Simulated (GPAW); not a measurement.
Here is a GPAW 26.7.0 calculation.

File run.py:

```python
from ase.dft.bandgap import bandgap
from ase.io import read, write
from ase.units import GPa
from gpaw import GPAW, PW

atoms = read('POSCAR')

calc = GPAW(mode=PW(800),
            xc='LDA',
            kpts={'size': (10, 10, 8), 'gamma': True},
            occupations={'name': 'fermi-dirac', 'width': 0.05},
            nbands=19,
            convergence={'density': 1e-05, 'energy': 1e-05},
            maxiter=150,
            txt='gpaw.txt')
atoms.calc = calc
energy = atoms.get_potential_energy()
forces = atoms.get_forces()
stress = atoms.get_stress()
calc.write('gs.gpw')
write('result.traj', atoms)
print(f'Energy: {energy:.6f} eV')
print('Forces (eV/A):')
print(forces.round(4))
print('Stress (GPa):', (stress / GPa).round(3))
print('Fermi level:', round(calc.get_fermi_level(), 4), 'eV')
print(f'Gap: {bandgap(calc)[0]:.4f} eV, direct: {bandgap(calc, direct=True)[0]:.4f} eV')

path = atoms.cell.bandpath('GMKGALHA,LM,KH', npoints=100, eps=1e-4)
bs_calc = calc.fixed_density(kpts=path, symmetry='off', nbands=28,
                             convergence={'bands': 'CBM+6.0', 'eigenstates': 1e-6}, txt='bands.txt')
bs = bs_calc.band_structure()
bs.write('bs.json')
print(f'Gap on the path: {bandgap(bs_calc)[0]:.4f} eV')
```

POSCAR

```
TiO
1.0
    3.0310000000      0.0000000000      0.0000000000
   -1.5155000000      2.6249229989      0.0000000000
    0.0000000000      0.0000000000      3.2377000000
Ti O
1 1
Direct
    0.6666666667      0.3333333333      0.0000000000
    0.0000000000      0.0000000000      0.5000000000
```

Potentials or basis: the program's PAW data sets (release 1.2.1) made for this functional, pw.

The run is started by

```bash
$ OMP_NUM_THREADS=1 python run.py
```

Question: What does it give for the band gap along the path?

Answer: None (metal or under the smearing width).

Question: Predict the pressure.

Answer: -45.0 GPa.

Stress tensor (GPa, compression positive):
```
-37.92   0.00   0.00
  0.00 -37.92   0.00
  0.00   0.00 -59.06
```

Caveat: the pressure on the cell as given is tens of GPa; semilocal functionals often make such compounds metallic where correlation or magnetic order opens a gap, which also shifts bond lengths.

The LDA band structure behind this (2 atoms in its input) took 40 s (wall time) on one thread of Arm Neoverse V2. The host was shared, so the time is rough.
